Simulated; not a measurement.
# NbP2: a faulty run and its cure

The input below was meant for crystalline NbP2, with r2SCAN, plane waves and PAW.

```yaml
crystal:
  lattice:
    - [4.4440017392, -1.6518649596, 0.0]
    - [4.4440017392, 1.6518649596, 0.0]
    - [-3.6822424675, 0.0, 6.6228937678]
  atoms:
    - { symbol: Nb, position: [0.84014981, 0.84014981, 0.79883344] }
    - { symbol: Nb, position: [0.15985019, 0.15985019, 0.20116656] }
    - { symbol: P, position: [0.59729157, 0.59729157, 0.90151873] }
    - { symbol: P, position: [0.40270843, 0.40270843, 0.09848127] }
    - { symbol: P, position: [0.13267672, 0.13267672, 0.52639047] }
    - { symbol: P, position: [0.86732328, 0.86732328, 0.47360953] }
basis:
  ecutwfc: 500
kpoints:
  mp_grid: { grid: [12, 12, 6] }
hamiltonian:
  xc: r2scan
  functional: pbe
scf:
  occupations: { method: gaussian, width: 0.1 }
output:
  forces: true
  stress: true
  eigenvalues: true
```

Command:

```bash
dft run input.yaml --threads 1 --pin off --max-ram 2560MiB --backend cpu --events-out ev --progress --plain --runs-dir out
```

From the log:

```text
Error: YAML parse error: error: line 19 column 3: unknown field `functional`, expected one of xc, dispersion, noncollinear_xc, pseudopotentials, hubbard, deformation_potential_offset, integrals
  --> <input>:19:3
   |
17 | hamiltonian:
18 |   xc: r2scan
19 |   functional: pbe
   |   ^ unknown field `functional`, expected one of xc, dispersion, noncollinear_xc, pseudopotentials, hubbard, deformation_potential_offset, integrals
20 | scf:
21 |   occupations: { method: gaussian, width: 0.1 }
   |
```

Question: Name the fault and the cure.

Answer: The fault is a key that the program doesn't know. The parser takes only the keys that it knows. The cure is the key removed, its setting being given under the right name.

Fix:

```diff
 hamiltonian:
-  functional: pbe
```

With the mended input the run converges and gives a pressure of -1.17 GPa, a largest force of 0.102 eV/Å, no gap.

The mended run took 2.8 min on 1 thread of Intel(R) Xeon(R) Processor @ 2.50GHz (Skylake/Cascade Lake) (shared host), peak memory 1.1 GiB.